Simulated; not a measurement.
The geometry is COD entry 1539517, unchecked; take it as a test cell. It is an old determination, and later ones may differ.

Input and log of a run on Li3Hg: DFT, LDA, all-electron LAPW, scalar-relativistic.

Command: `dft run input.yaml --threads 1 --pin off --max-ram 4096MiB --backend cpu --events-out ev --progress --plain --runs-dir out` The run took 13 s on 1 thread of Intel(R) Xeon(R) 6975P-C (Granite Rapids), with other jobs on the host, peak memory 0.39 GiB.

```yaml
crystal:
  lattice:
    - [0.0, 3.2805, 3.2805]
    - [3.2805, 0.0, 3.2805]
    - [3.2805, 3.2805, 0.0]
  atoms:
    - { symbol: Li, position: [0.25, 0.25, 0.25] }
    - { symbol: Li, position: [0.75, 0.75, 0.75] }
    - { symbol: Li, position: [0.5, 0.5, 0.5] }
    - { symbol: Hg, position: [0.0, 0.0, 0.0] }
kpoints:
  mp_grid: { grid: [10, 10, 10] }
  band_path:
    path:
      - [0.0, 0.0, 0.0]
      - [0.5, 0.0, 0.5]
      - [0.625, 0.25, 0.625]
      - [0.375, 0.375, 0.75]
      - [0.0, 0.0, 0.0]
      - [0.5, 0.5, 0.5]
      - [0.5, 0.25, 0.75]
      - [0.5, 0.0, 0.5]
    npoints: 14
scf:
  occupations: { method: fermi_dirac, width: 0.08 }
hamiltonian:
  xc: lda
  pseudopotentials: { kind: all_electron, lapw: { basis_error: 0.0005 } }
output:
  forces: true
  stress: true
  eigenvalues: true
  populations: true
  dos: { projected: true, de: 0.2, e_range: [-14, 8] }
```

Output:

```
Li: projections on atomic orbitals take those of the free atom 1s2 2s1, of charge +0.00 (hamiltonian.pseudopotentials.projection_atoms)
Hg: projections on atomic orbitals take those of the free atom 1s2 2s2 2p6 3s2 3p6 3d10 4s2 4p6 4d10 4f14 5s2 5p6 5d10 6s2, of charge +0.00 (hamiltonian.pseudopotentials.projection_atoms)
LAPW: plane waves up to 6.839 Å⁻¹, error target 5.0e-4 eV per atom; small_component_spin mean_spin; Li in spheres of 1.126 Å, 3 of its electrons in bands, Dirac shells []; Hg in spheres of 1.715 Å, 34 of its electrons in bands, Dirac shells []
Engine: dft
Pseudopotentials: kind: all_electron
Pseudopotential: Li, LAPW, valence charge 3, Koelling and Harmon's equation, gaussian nucleus
Pseudopotential: Hg, LAPW, valence charge 34, Koelling and Harmon's equation, gaussian nucleus
Functional definition: SPW92
  exchange = slater_x
  correlation = pw_c
Crystal: 4 atoms, lattice volume = 70.607 Å³
Basis set: ecut = 178.19297580587252 eV, 339 PW (Γ), exchange–correlation at level 2
Bands: 26, of which v1, the nominal top of the filled ones, is band 22 counted from 1 (21 counted from 0)
Symmetry: 48 space group operations
Space group: Fm-3m (ITA 225), of the structure as read, at distance tolerance 4.1e-5 Å
k-points: 47 of 1000
Non-local potential: Li, projectors of the file, none
Non-local potential: Hg, projectors of the file, none
Initial density: superposition of atomic densities (chi_scale 0.1, normalization cell, long waves kept (reshape's long-wave potential 0.00 eV rms))
Initial wavefunctions: plane waves of lowest kinetic energy (no species holds an atomic orbital)
Functional: x = slater, c = lda
iter 1 solved again at ethr=4.35e-4 eV; its pass at ethr=1.00e-1 eV (dr2=1.87e-1 eV) is discarded
SCF iter   1: F=—  HF=-534145.837910 eV  |F-HF|=—  |Δ(HF+E_count)|=         —  Δρ=1.19e-2  dr2=1.87e-1  ethr=4.35e-4  ⟨swp⟩=2.3  Hψ=7971  notcnv=0
preconditioner: auto → Kerker (q_TF=auto, 2.512 Å⁻¹)  [metal: Δε(μ)=0.036 eV  Ē_g=8.254 eV  σ=0.080 eV  W_gap=0.11  n_scr=14 (ndim 8)  ℏωp=17.1 eV  f_vac=0.000  D(μ)=1.63/eV (n_scr^D=14)]
iter 2 solved again at ethr=9.06e-6 eV; its pass at ethr=4.35e-4 eV (dr2=3.90e-3 eV) is discarded
SCF iter   2: F=—  HF=-534145.370107 eV  |F-HF|=—  |Δ(HF+E_count)|=   4.68e-1  Δρ=1.98e-3  dr2=3.90e-3  ethr=9.06e-6  ⟨swp⟩=2.0  Hψ=6588  notcnv=0
SCF iter   3: F=—  HF=-534145.283954 eV  |F-HF|=—  |Δ(HF+E_count)|=   8.62e-2  Δρ=2.58e-3  dr2=8.26e-3  ethr=9.06e-6  ⟨swp⟩=3.0  Hψ=3890  notcnv=0
SCF iter   4: F=—  HF=-534145.279759 eV  |F-HF|=—  |Δ(HF+E_count)|=   4.19e-3  Δρ=1.49e-3  dr2=3.03e-3  ethr=9.06e-6  ⟨swp⟩=2.0  Hψ=3523  notcnv=0
SCF iter   5: F=—  HF=-534145.279399 eV  |F-HF|=—  |Δ(HF+E_count)|=   3.60e-4  Δρ=6.63e-4  dr2=6.81e-4  ethr=7.05e-6  ⟨swp⟩=2.0  Hψ=3394  notcnv=0
SCF iter   6: F=—  HF=-534145.279435 eV  |F-HF|=—  |Δ(HF+E_count)|=   3.63e-5  Δρ=1.72e-4  dr2=4.89e-5  ethr=1.58e-6  ⟨swp⟩=2.0  Hψ=3523  notcnv=0
SCF iter   7: F=—  HF=-534145.279416 eV  |F-HF|=—  |Δ(HF+E_count)|=   1.96e-5  Δρ=5.60e-5  dr2=4.03e-6  ethr=1.14e-7  ⟨swp⟩=2.0  Hψ=3523  notcnv=0
SCF iter   8: F=—  HF=-534145.279416 eV  |F-HF|=—  |Δ(HF+E_count)|=   1.29e-7  Δρ=1.12e-5  dr2=1.31e-7  ethr=9.37e-9  ⟨swp⟩=2.1  Hψ=3527  notcnv=0
SCF iter   9: F=-534145.279415 eV  HF=-534145.279415 eV  |F-HF|=1.58e-8  |Δ(HF+E_count)|=   3.27e-7  Δρ=3.56e-6  dr2=1.97e-8  ethr=3.05e-10  ⟨swp⟩=2.9  Hψ=3596  notcnv=0
SCF 1 converged in 9 iterations: F = -534145.279415 eV  dr2 = 1.97e-8
NSCF: frozen V_eff on 99 k-points
SCF converged after 9 iterations
Free energy (F): -534145.279415 eV
Harris-Foulkes:  -534145.279415 eV  (|F-HF|=1.58e-8)
Internal energy: -534145.243189 eV  (E = F + TS)
E sigma→0 (E₀):  -534145.261302 eV
Entropy (-TS):   -0.036226 eV (-9.057 meV/atom)
Fermi energy:    6.994531 eV
--- Per-component energies (eV) ---
  E_band       = -1976.127486
  E_kinetic    = 610821.730676
  E_xc         = -9984.842922
  E_electrostatic = -1134982.130943  (all electrons and nuclei)
  E_smearing   = -0.036226  (= −TS)
  E_closure    = 0.000000  (closes the sum)
  E_atoms      = -534136.854825  (free atoms, spherical and without spin; not in F)
  Σ components = -534145.279415   (vs F -534145.279415, Δ=0.00e0)
  Basis errors (estimates in eV, not in F): energy 1.7e-4 per atom: plane waves 1.6e-4 (8.5e-5 summed), levels above the bands 7.5e-31, relativity 1.8e-9, radial functions 5.1e-6, core shells 1.4e-8; eigenvalues (radial functions only) 2.0e-6; not estimated: angular momenta, meshes, grids; target (lapw.basis_error) 5.0e-4; muffin-tin radii Li 1.126 Å, Hg 1.715 Å
--- Forces (eV/Å), atoms counted from 1 ---
  atom   1  Li     0.00000000    -0.00000000     0.00000000
  atom   2  Li     0.00000000    -0.00000000     0.00000000
  atom   3  Li     0.00000000    -0.00000000    -0.00000000
  atom   4  Hg     0.00000000    -0.00000000    -0.00000000
  max |Σ_I F_I| component: 2.08e-17 eV/Å
--- Stress (GPa, compression-positive) ---
       -2.921893      -0.000000       0.000000
       -0.000000      -2.921893       0.000000
        0.000000       0.000000      -2.921893
  P = ⅓ Tr σ = -2.9219 GPa (-29.219 kbar)
--- Band table (eV; the first three rows and the last of 47) ---
  k-point 0: bands = ["-108.3882", "-86.4703", "-86.4687", "-86.4687", "-86.4687", "-86.4674", "-86.4674", "-86.4674", "-56.6642", "-56.6642", "-56.6642", "-38.5690", "-38.1577", "-38.1490", "-0.1687", "-0.1687", "-0.1687", "-0.0040", "-0.0040", "0.5513", "10.1285", "10.1285", "10.1285", "11.5753", "11.5753", "11.5753"]
  k-point 1: bands = ["-108.3882", "-86.4703", "-86.4687", "-86.4687", "-86.4687", "-86.4674", "-86.4674", "-86.4674", "-56.6642", "-56.6642", "-56.6642", "-38.5689", "-38.1575", "-38.1493", "-0.1643", "-0.1603", "-0.1603", "-0.0065", "-0.0065", "0.6294", "8.9793", "9.9099", "9.9099", "11.9361", "11.9738", "11.9738"]
  k-point 2: bands = ["-108.3882", "-86.4703", "-86.4687", "-86.4687", "-86.4687", "-86.4674", "-86.4674", "-86.4674", "-56.6643", "-56.6642", "-56.6642", "-38.5687", "-38.1570", "-38.1499", "-0.1563", "-0.1424", "-0.1424", "-0.0082", "-0.0082", "0.8634", "7.4468", "9.5673", "9.5673", "11.6949", "11.6949", "11.8483"]
  k-point 46: bands = ["-108.3882", "-86.4703", "-86.4687", "-86.4687", "-86.4687", "-86.4674", "-86.4674", "-86.4674", "-56.6643", "-56.6643", "-56.6643", "-38.5678", "-38.1543", "-38.1533", "-0.1131", "-0.1108", "-0.0557", "0.0062", "0.0150", "2.3892", "5.7199", "6.1328", "6.3256", "11.0347", "12.8918", "13.4929"]
--- Löwdin populations: 4 sites ---
  site symbol       q [e]
     0     Li      2.9559
     1     Li      2.9559
     2     Li      2.8635
     3     Hg     79.5109
  spilling = 0.008021 (of n_electrons = 89.000000)
```
